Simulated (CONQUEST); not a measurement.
LaP under changes of volume

One of the cells (27.339 Å³/atom); the others are scaled copies at fixed shape and fractional positions:

```
CELL_PARAMETERS angstrom
4.26032 0.00000 0.00000
0.00000 4.26032 0.00000
0.00000 0.00000 6.02500
ATOMIC_POSITIONS crystal
La 0.00000 0.00000 0.00000
La 0.50000 0.50000 0.50000
P 0.00000 0.00000 0.50000
P 0.50000 0.50000 0.00000
```

- Program: CONQUEST 1.3
- Functional: PBE
- Potentials or basis: PseudoDojo NC PBE, DZP, grid of 40 × 40 × 60 points
- k mesh: 6 × 6 × 5
- Occupations: fermi-dirac, width 0.05 eV
- Spin: no spin polarisation

```csv
volume (Å³/atom),energy over the lowest point (meV/atom),pressure (GPa)
25.699,55.60,7.7
26.245,32.12,6.0
26.792,15.59,3.8
27.339,5.60,2.2
27.886,?,?
28.432,0.00,-0.5
28.979,4.23,-1.9
```

Problem. What does the run at 27.886 Å³/atom give?

Solution. Energy over the lowest point 0.53 meV/atom; pressure 0.8 GPa.

Worked out: A Birch-Murnaghan fit of order 3 (a polynomial in V^(-2/3)) to the other rows has its minimum at 28.18 Å³/atom with B0 = V·E''(V) = 67 GPa and B' = 5.6. It gives 0.40 meV/atom at 27.886 Å³/atom, against the run's 0.53, and -dE/dV = 0.7 GPa, against 0.8.

Energies are extrapolated to zero smearing.

Caveats: the basis of atomic orbitals isn't converged, which shifts pressures, moduli and gaps; the run breaks the cell's symmetry a little (some runs).

Time and hardware: 7 timed runs behind this (PBE equation of state) needed 36 to 44 s of wall time each (median 38 s), on one thread of AMD EPYC 9R45 (Zen 5). Launch command: `Conquest`. The hosts were shared with other jobs.
